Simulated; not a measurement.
Crystal: SiO2.

```xyz
12
Lattice="8.2771 0.0000 0.0000 0.0000 4.4043 2.4810 0.0000 -4.4043 2.4810" Properties=species:S:1:pos:R:3 pbc="T T T"
Si    0.5187    1.4465    2.4589
Si    4.6573   -1.4465    2.4589
Si    3.6198    1.4465    2.4589
Si    7.7583   -1.4465    2.4589
O     7.9185    1.9088    3.7283
O     4.1385    0.0000    1.9679
O     0.3586   -1.9088    3.7283
O     6.2078   -1.3758    2.8908
O     3.7800   -1.9088    3.7283
O     2.0693    1.3758    2.8908
O     4.4971    1.9088    3.7283
O     0.0000    0.0000    1.9679
```

The cell comes from a database or a generator and needn't be the stable form of this composition.

Program: an electronic-structure code. Alike in all runs: task band structure; potentials or basis built-in PAW; no spin polarisation; cell as given; k mesh 4 × 6 × 6; smearing fermi-dirac 0.05 eV.

Order these runs on this cell by their pressure, lowest first.
A. level LDA; cutoff (eV) 420
B. level r2SCAN; cutoff (eV) 500
C. level PBEsol; cutoff (eV) 420

A (-1.5 GPa), B (0.1 GPa), C (2.2 GPa).

Caveats: the PAW data sets come from PBE, with cores solved anew for the run's functional, which leaves a small shift of forces and pressure.

Not every run made on this cell is shown here.

Wall times with 12 atoms in the input: r2SCAN band structure, 60 s; LDA band structure, 64 s; PBEsol band structure, 69 s. They ran on 4 threads of Arm Neoverse V1. This isn't a like-for-like benchmark. The hosts were shared with other jobs. The program was a development build.
